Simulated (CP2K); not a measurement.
## ScAs under changes of volume

One of the cells (20.391 Å³/atom); the others are scaled copies at fixed shape and fractional positions:

```
As Sc
1.0
     3.86363    0.00000    0.00000
     1.93182    3.34600    0.00000
     1.93182    1.11533    3.15464
As Sc
1 1
Direct
  0.50000 0.50000 0.50000
  0.00000 0.00000 0.00000
```

| Quantity | Value |
| --- | --- |
| Program | CP2K 2026.2 |
| Functional | PBE |
| Potentials or basis | POTENTIAL_UZH As GTH-PBE-q5, Sc GTH-PBE-q11; TZVP-MOLOPT-PBE-GTH basis |
| Density cutoff | 6123 eV |
| k mesh | 8 × 8 × 8 |
| Occupations | fermi-dirac, width 0.05 eV |
| Spin | no spin polarisation |

| volume (Å³/atom) | energy over the lowest point (meV/atom) | pressure (GPa) |
| --- | --- | --- |
| 19.168 | 33.28 | 7.5 |
| 19.576 | 17.08 | 5.2 |
| 19.983 | 6.47 | 3.1 |
| 20.391 | 0.93 | 1.2 |
| 20.799 | 0.00 | -0.5 |
| 21.207 | ? | ? |
| 21.615 | 10.28 | -3.5 |

Q: What does the run at 21.207 Å³/atom give?

A: Energy over the lowest point 3.25 meV/atom; pressure -2.0 GPa.

Worked out: A Birch-Murnaghan fit of order 3 (a polynomial in V^(-2/3)) to the other rows has its minimum at 20.68 Å³/atom with B0 = V·E''(V) = 86 GPa and B' = 3.9. It gives 3.24 meV/atom at 21.207 Å³/atom, against the run's 3.25, and -dE/dV = -2.0 GPa, against -2.0.

Energies are extrapolated to zero smearing.

Caveats: the basis of atomic orbitals isn't converged, which shifts pressures, moduli and gaps.

Timing: 7 timed runs behind this (PBE single point; inputs of 2 atoms) took 49 to 74 s of wall time each (median 61 s), on one thread of Arm Neoverse V1. Launch command: `OMP_NUM_THREADS=1 cp2k.psmp -i scas_eos.inp -o scas_eos.out`. The hosts were shared with other jobs, which can slow a run.
